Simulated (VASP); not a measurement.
# Cs2SnI6 (Fm-3m) in VASP: single point with PBE

Aim: the single point of Cs2SnI6 with PBE.

Everything below comes from runs of VASP 6.6.1. Logs are shortened: lines on timing, memory, paths and dates and some standing lists are left out, and cuts for length are marked.

### 1 The cell of the first run

The structure is cubic, space group Fm-3m (No. 225). The conventional cell has a = 11.628 Å, b = 11.628 Å, c = 11.628 Å, α = 90.00°, β = 90.00°, γ = 90.00°. Cs (site symmetry -43m) has 12 I at 4.11 Å and 4 Sn at 5.03 Å within 5.4 Å. Within 3.8 Å of Sn (site symmetry m-3m) lie 6 I at 2.85 Å. I (site symmetry 4mm) has 1 Sn at 2.85 Å within 3.8 Å.

### 2 Single point, PBE, non-collinear spin, zero start, spin-orbit coupling

File INCAR:

```
PREC = Accurate ; ENCUT = 500
EDIFF = 1E-6 ; ISMEAR = -1
SIGMA = 0.02 ; LREAL = F
LASPH = T ; NELM = 200
ALGO = Normal ; ISIF = 2
LWAVE = F ; LCHARG = F
MAGMOM = 0 0 0 0 0 0 0 0 0 0 0 0 0 0 0 0 0 0 0 0 0 0 0 0 0 0 0 ; LORBIT = 11
LSORBIT = T ; GGA_COMPAT = F
LORBMOM = T ; GGA = PE
NBANDS = 93 ; KPAR = 4
```

File KPOINTS:

```
Automatic mesh
0
Gamma
  4 4 4
```

File POSCAR:

```
Cs2SnI6
1.0
    0.0000000000      5.8138000000      5.8138000000
    5.8138000000      0.0000000000      5.8138000000
    5.8138000000      5.8138000000      0.0000000000
Cs Sn I
2 1 6
Direct
    0.2500000000      0.2500000000      0.2500000000
    0.7500000000      0.7500000000      0.7500000000
    0.0000000000      0.0000000000      0.0000000000
    0.7546400000      0.2453600000      0.2453600000
    0.2453600000      0.7546400000      0.2453600000
    0.2453600000      0.7546400000      0.7546400000
    0.7546400000      0.2453600000      0.7546400000
    0.2453600000      0.2453600000      0.7546400000
    0.7546400000      0.7546400000      0.2453600000
```

Potentials or basis: VASP PAW PBE potentials, release 64 (Cs_sv, Sn_d, I).

Command:

```sh
cat potpaw_PBE.64/Cs_sv/POTCAR potpaw_PBE.64/Sn_d/POTCAR potpaw_PBE.64/I/POTCAR > POTCAR
mpirun -np 4 vasp_ncl > vasp.out
```

OUTCAR:

```text
PREC = Accurate
   ENCUT = 500
   EDIFF = 1E-6
   ISMEAR = -1
   LREAL = F
   LASPH = T
   NELM = 200
   ISIF = 2
   LORBIT = 11
   LSORBIT = T
   GGA = PE

 ion  position               nearest neighbor table
   1  0.250  0.250  0.250-
   2  0.750  0.750  0.750-
   3  0.000  0.000  0.000-   4 2.85   5 2.85   6 2.85   7 2.85   8 2.85   9 2.85
   4  0.755  0.245  0.245-   3 2.85
   5  0.245  0.755  0.245-   3 2.85
   6  0.245  0.755  0.755-   3 2.85
   7  0.755  0.245  0.755-   3 2.85
   8  0.245  0.245  0.755-   3 2.85
   9  0.755  0.755  0.245-   3 2.85

  LATTYP: Found a face centered cubic cell.
 ALAT       =    11.6276000000

  Lattice vectors:

 A1 = (   0.0000000000,   5.8138000000,   5.8138000000)
 A2 = (   5.8138000000,   0.0000000000,   5.8138000000)
 A3 = (   5.8138000000,   5.8138000000,   0.0000000000)

Analysis of symmetry for initial positions (statically):
=====================================================================
 Subroutine PRICEL returns:
 Original cell was already a primitive cell.

 Routine SETGRP: Setting up the symmetry group for a
 face centered cubic supercell.

 Subroutine GETGRP returns: Found 48 space group operations
 (whereof 48 operations were pure point group operations)
 out of a pool of 48 trial point group operations.

The static configuration has the point symmetry O_h .

Analysis of symmetry for dynamics (positions and initial velocities):
=====================================================================
 Subroutine PRICEL returns:
 Original cell was already a primitive cell.

 Routine SETGRP: Setting up the symmetry group for a
 face centered cubic supercell.

 Subroutine GETGRP returns: Found 48 space group operations
 (whereof 48 operations were pure point group operations)
 out of a pool of 48 trial point group operations.

The dynamic configuration has the point symmetry O_h .

Analysis of structural, dynamic, and magnetic symmetry:
=====================================================================
 Subroutine PRICEL returns:
 Original cell was already a primitive cell.

 Routine SETGRP: Setting up the symmetry group for a
 face centered cubic supercell.

 Subroutine GETGRP returns: Found 48 space group operations
 (whereof 48 operations were pure point group operations)
 out of a pool of 48 trial point group operations.

The overall configuration has the point symmetry O_h .

 Subroutine INISYM returns: Found 48 space group operations
 (whereof 48 operations are pure point group operations),
 and found     1 'primitive' translations

----------------------------------------------------------------------------------------

                                     Primitive cell

  volume of cell :     393.0160

  direct lattice vectors                    reciprocal lattice vectors
     0.000000000  5.813800000  5.813800000    -0.086002270  0.086002270  0.086002270
     5.813800000  0.000000000  5.813800000     0.086002270 -0.086002270  0.086002270
     5.813800000  5.813800000  0.000000000     0.086002270  0.086002270 -0.086002270

  length of vectors
     8.221954809  8.221954809  8.221954809     0.148960302  0.148960302  0.148960302

  position of ions in fractional coordinates (direct lattice)
     0.250000000  0.250000000  0.250000000
     0.750000000  0.750000000  0.750000000
     0.000000000  0.000000000  0.000000000
     0.754640000  0.245360000  0.245360000
     0.245360000  0.754640000  0.245360000
     0.245360000  0.754640000  0.754640000
     0.754640000  0.245360000  0.754640000
     0.245360000  0.245360000  0.754640000
     0.754640000  0.754640000  0.245360000

  ion indices of the primitive-cell ions
   primitive index   ion index
                 1           1
                 2           2
                 3           3
[... 837 lines left out ...]
  Total        4.2954057      4.2954057      4.2954057      0.0000000      0.0000000      0.0000000
  in kB       17.5107407     17.5107407     17.5107407      0.0000000      0.0000000      0.0000000
  external PRESSURE =      17.5107407 kB  Pullay stress =       0.0000000 kB

 VOLUME and BASIS-vectors are now :
 -----------------------------------------------------------------------------
  energy-cutoff  :      500.00
  volume of cell :      393.02
      direct lattice vectors                 reciprocal lattice vectors
     0.000000000  5.813800000  5.813800000    -0.086002270  0.086002270  0.086002270
     5.813800000  0.000000000  5.813800000     0.086002270 -0.086002270  0.086002270
     5.813800000  5.813800000  0.000000000     0.086002270  0.086002270 -0.086002270

 POSITION                                       TOTAL-FORCE (eV/Angst)
 -----------------------------------------------------------------------------------
      2.90690      2.90690      2.90690         0.000000      0.000000      0.000000
      8.72070      8.72070      8.72070         0.000000     -0.000000     -0.000000
      0.00000      0.00000      0.00000         0.000000      0.000000      0.000000
      2.85295      5.81380      5.81380         0.356135      0.000000      0.000000
      5.81380      2.85295      5.81380         0.000000      0.356135      0.000000
      8.77465      5.81380      5.81380        -0.356135      0.000000      0.000000
      5.81380      8.77465      5.81380         0.000000     -0.356135      0.000000
      5.81380      5.81380      2.85295         0.000000      0.000000      0.356135
      5.81380      5.81380      8.77465         0.000000      0.000000     -0.356135
 -----------------------------------------------------------------------------------
    total drift:                                0.000000      0.000000      0.000000

  FREE ENERGIE OF THE ION-ELECTRON SYSTEM (eV)
  ---------------------------------------------------
  free  energy   TOTEN  =       -24.0793132875 eV

  energy  without entropy=      -24.0788174721  energy(sigma->0) =      -24.07906538

 orbital moment (x)

 # of ion     p       d       tot
 ----------------------------------------
  1         0.000  -0.000  -0.000
  2         0.000  -0.000  -0.000
  3         0.000   0.000   0.000
  4         0.000  -0.000  -0.000
  5        -0.000  -0.000  -0.000
  6         0.000  -0.000  -0.000
  7        -0.000  -0.000  -0.000
  8         0.000   0.000   0.000
  9         0.000   0.000   0.000
 ----------------------------------------
            0.000  -0.000   0.000

 orbital moment (y)

 # of ion     p       d       tot
 ----------------------------------------
  1         0.000  -0.000  -0.000
  2         0.000   0.000   0.000
  3         0.000  -0.000  -0.000
  4         0.000   0.000   0.000
  5         0.000  -0.000  -0.000
  6         0.000   0.000   0.000
  7         0.000   0.000   0.000
  8        -0.000   0.000  -0.000
  9        -0.000   0.000  -0.000
 ----------------------------------------
            0.000   0.000   0.000

 orbital moment (z)

 # of ion     p       d       tot
 ----------------------------------------
  1         0.000  -0.000  -0.000
  2         0.000  -0.000  -0.000
  3         0.000   0.000   0.000
  4         0.000   0.000   0.000
  5         0.000   0.000   0.000
  6         0.000  -0.000  -0.000
  7         0.000   0.000   0.000
  8         0.000   0.000   0.000
  9         0.000   0.000   0.000
 ----------------------------------------
            0.000  -0.000  -0.000

 Spin-Orbit-Coupling matrix elements

 Ion:    1  E_soc:     -0.3245843
 l=   1
     0.0000000    -0.0540629    -0.0540629
    -0.0540629     0.0000000    -0.0540629
    -0.0540629    -0.0540629     0.0000000
 l=   2
     0.0000000    -0.0000044     0.0000000    -0.0000044    -0.0000301
    -0.0000044     0.0000000    -0.0000226    -0.0000044    -0.0000075
     0.0000000    -0.0000226     0.0000000    -0.0000226     0.0000000
    -0.0000044    -0.0000044    -0.0000226     0.0000000    -0.0000075
    -0.0000301    -0.0000075     0.0000000    -0.0000075     0.0000000
 l=   3
     0.0000000     0.0000000     0.0000000     0.0000000     0.0000000     0.0000000     0.0000000
     0.0000000     0.0000000     0.0000000     0.0000000     0.0000000     0.0000000     0.0000000
     0.0000000     0.0000000     0.0000000     0.0000000     0.0000000     0.0000000     0.0000000
     0.0000000     0.0000000     0.0000000     0.0000000     0.0000000     0.0000000     0.0000000
[... 149 lines left out ...]
 l=   2
     0.0000000    -0.0000050     0.0000000    -0.0000050    -0.0000080
    -0.0000050     0.0000000    -0.0000122    -0.0000056    -0.0000074
     0.0000000    -0.0000122     0.0000000    -0.0000122     0.0000000
    -0.0000050    -0.0000056    -0.0000122     0.0000000    -0.0000074
    -0.0000080    -0.0000074     0.0000000    -0.0000074     0.0000000
 l=   3
     0.0000000     0.0000000     0.0000000     0.0000000     0.0000000     0.0000000     0.0000000
     0.0000000     0.0000000     0.0000000     0.0000000     0.0000000     0.0000000     0.0000000
     0.0000000     0.0000000     0.0000000     0.0000000     0.0000000     0.0000000     0.0000000
     0.0000000     0.0000000     0.0000000     0.0000000     0.0000000     0.0000000     0.0000000
     0.0000000     0.0000000     0.0000000     0.0000000     0.0000000     0.0000000     0.0000000
     0.0000000     0.0000000     0.0000000     0.0000000     0.0000000     0.0000000     0.0000000
     0.0000000     0.0000000     0.0000000     0.0000000     0.0000000     0.0000000     0.0000000

 total charge

# of ion       s       p       d       tot
------------------------------------------
    1        1.833   4.706   0.023   6.562
    2        1.833   4.706   0.023   6.562
    3        1.081   0.956  10.087  12.124
    4        1.514   2.788   0.012   4.314
    5        1.514   2.788   0.012   4.314
    6        1.514   2.788   0.012   4.314
    7        1.514   2.788   0.012   4.314
    8        1.514   2.788   0.012   4.314
    9        1.514   2.788   0.012   4.314
--------------------------------------------------
tot         13.831  27.094  10.204  51.129

 magnetization (x)

# of ion       s       p       d       tot
------------------------------------------
    1       -0.000   0.000  -0.000   0.000
    2       -0.000   0.000  -0.000   0.000
    3       -0.000   0.000  -0.000  -0.000
    4       -0.000   0.000   0.000  -0.000
    5        0.000   0.000   0.000   0.000
    6       -0.000   0.000   0.000  -0.000
    7       -0.000   0.000   0.000   0.000
    8        0.000  -0.000  -0.000  -0.000
    9        0.000  -0.000  -0.000  -0.000
--------------------------------------------------
tot          0.000  -0.000   0.000  -0.000

 magnetization (y)

# of ion       s       p       d       tot
------------------------------------------
    1        0.000   0.000   0.000   0.000
    2        0.000   0.000   0.000   0.000
    3       -0.000   0.000   0.000  -0.000
    4        0.000  -0.000  -0.000  -0.000
    5        0.000   0.000   0.000   0.000
    6        0.000  -0.000  -0.000  -0.000
    7        0.000   0.000   0.000   0.000
    8       -0.000   0.000   0.000   0.000
    9       -0.000   0.000   0.000   0.000
--------------------------------------------------
tot         -0.000  -0.000   0.000  -0.000

 magnetization (z)

# of ion       s       p       d       tot
------------------------------------------
    1        0.000   0.000   0.000   0.000
    2        0.000   0.000   0.000   0.000
    3       -0.000  -0.000  -0.000  -0.000
    4       -0.000   0.000   0.000   0.000
    5        0.000  -0.000  -0.000  -0.000
    6       -0.000   0.000   0.000   0.000
    7        0.000  -0.000  -0.000  -0.000
    8        0.000   0.000   0.000   0.000
    9       -0.000   0.000   0.000  -0.000
--------------------------------------------------
tot          0.000   0.000  -0.000   0.000
```

Run time: 3.2 min. Hardware: 4 MPI ranks of Intel Xeon 6975P-C (Granite Rapids), shared host; peak memory 1.6 GiB.

Results:

```
Free energy                                           : -24.0793 eV
Pressure                                              : 1.8 GPa
Largest force                                         : 0.356 eV/Å
Net moment                                            : 0.00 μB per cell
Valence electrons inside the program's atomic spheres : Cs 6.56; Sn 12.12; I 4.31
```

Forces on the atoms (eV/Å):
```
Cs   0.000  0.000  0.000
Cs   0.000  0.000  0.000
Sn   0.000  0.000  0.000
I    0.356  0.000  0.000
I    0.000  0.356  0.000
I   -0.356  0.000  0.000
I    0.000 -0.356  0.000
I    0.000  0.000  0.356
I    0.000  0.000 -0.356
```

Moments on the atoms (μB; x, y, z):
```
Cs  0.00 0.00 0.00
Cs  0.00 0.00 0.00
Sn  0.00 0.00 0.00
I   0.00 0.00 0.00
I   0.00 0.00 0.00
I   0.00 0.00 0.00
I   0.00 0.00 0.00
I   0.00 0.00 0.00
I   0.00 0.00 0.00
```
